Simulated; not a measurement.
The system is ScF3.

```
Sc F
1.0
     4.01245    0.00000    0.00000
     0.00000    4.01245    0.00000
     0.00000    0.00000    4.01245
Sc F
1 3
Cartesian
  0.0000 0.0000 0.0000
  0.0000 0.0000 2.0062
  0.0000 2.0062 0.0000
  2.0062 0.0000 0.0000
```

```yaml
Program: an electronic-structure code
Task: single point
Functional: PBEsol
Potentials_or_basis: all-electron LAPW, scalar-relativistic
Cutoff: 384 eV (chosen from the basis error)
Basis_error_allowed: 0.001 eV/atom
k_mesh: 7 × 7 × 7
Occupations: fermi-dirac, width 0.05 eV
Spin: no spin polarisation
```

On this cell: pressure 0.6 GPa; largest force zero by symmetry; band gap on the k mesh 6.32 eV, indirect (least direct gap 6.82 eV).

The same run follows on a disturbed copy (atoms moved at random, drawn with an rms of 0.05 Å):

```
Sc F
1.0
     4.01245    0.00000    0.00000
     0.00000    4.01245    0.00000
     0.00000    0.00000    4.01245
Sc F
1 3
Direct
  0.99737 0.99597 0.00862
  0.00060 0.00148 0.51843
  0.01268 0.51267 0.00044
  0.49794 0.00562 0.99442
```

Question: What changes?

Answer: The energy moves by +10.8 meV/atom; pressure 1.0 GPa; largest force 0.709 eV/Å; band gap on the k mesh 6.34 eV, indirect (least direct gap 6.85 eV).

Forces on the atoms (eV/Å):
```
Sc   0.030  0.582  0.310
F   -0.039  0.065 -0.609
F   -0.089 -0.691  0.134
F    0.098  0.044  0.165
```

Stress tensor (GPa, compression positive):
```
 0.57 -0.05  0.01
-0.05  1.43 -0.03
 0.01 -0.03  0.91
```

Caveats: an odd mesh through Γ misses points on the zone boundary, where band edges often lie.

The runs don't all hold the same shells in valence.

Of two timed runs behind this (PBEsol single point; inputs of 4 atoms), the shorter took 13 s of wall time and the longer 3.4 min, on 2 threads of Intel Xeon at 2.5 GHz (Skylake/Cascade Lake). Launch command: `dft run input.yaml --threads 2 --pin off --max-ram 8192MiB --backend cpu --events-out ev --progress --plain --runs-dir out`. The hosts were shared, and the program was a development build.
